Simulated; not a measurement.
## CaGaSiH: moving Si off its site

CaGaSiH, P3m1, a = 4.091 Å, c = 4.763 Å (as given, not relaxed at this level: -1.1 GPa, forces to 0.14 eV/Å). The structure is a COD entry; whether it is the stable form wasn't checked. The program: r2SCAN, PAW, 500 eV, Γ-centred 12×12×8 mesh on 4 atoms, Gaussian smearing 0.05 eV; no spin polarisation.

```
CELL_PARAMETERS angstrom
4.09110 0.00000 0.00000
-2.04555 3.54300 0.00000
0.00000 0.00000 4.76280
ATOMIC_POSITIONS crystal
Ca 0.33333 0.66667 0.00000
Ga 0.00000 0.00000 0.55680
Si 0.66667 0.33333 0.43370
H 0.00000 0.00000 0.92500
```

Atom 3 (Si) moves by x along the unit vector (0.000, 0.000, 1.000), with its periodic images; all else is held. y is the free energy of the cell over the start, F the force along the path summed over the moved atoms.

```tsv
x (Å)	y (meV)	F (eV/Å)
-0.200	?	?
-0.150	70.0	0.84
-0.100	34.3	0.59
-0.050	11.2	0.34
0.000	0.0	0.11
0.050	-0.3	-0.10
0.100	9.5	-0.29
0.150	28.3	-0.46
0.175	40.8	-0.54
0.200	55.2	-0.61
```

**Question.** Fit y = c1 x + c2 x² + c3 x³ to the energies of the other rows, give the force constant, and predict energy and force of the missing row.

**Answer.** Least squares on the rows shown. y = −111.5 x + 2185 x² − 1232 x³. The force constant is 2 c2 = 4.37 eV/Å² (for all images moving together, not for a lone atom). The force −dy/dx at the missing row is 1.13 eV/Å (computed 1.12). At x = -0.200 the fit asked for gives 119.6 meV. The run gave 119.0 meV, so the fit is 0.6 meV too high, a small miss on the scale of the series.

Timing: 10 of the runs behind this (r2SCAN single point; inputs of 4 atoms) took 42 to 54 s of wall time each (median 43 s), on one thread of Arm Neoverse V1. Launch command: `dft run input.yaml --threads 1 --pin off --max-ram 2560MiB --backend cpu --events-out ev --progress --plain --runs-dir out`. The hosts were shared, so the times are rough. The program was a development build.
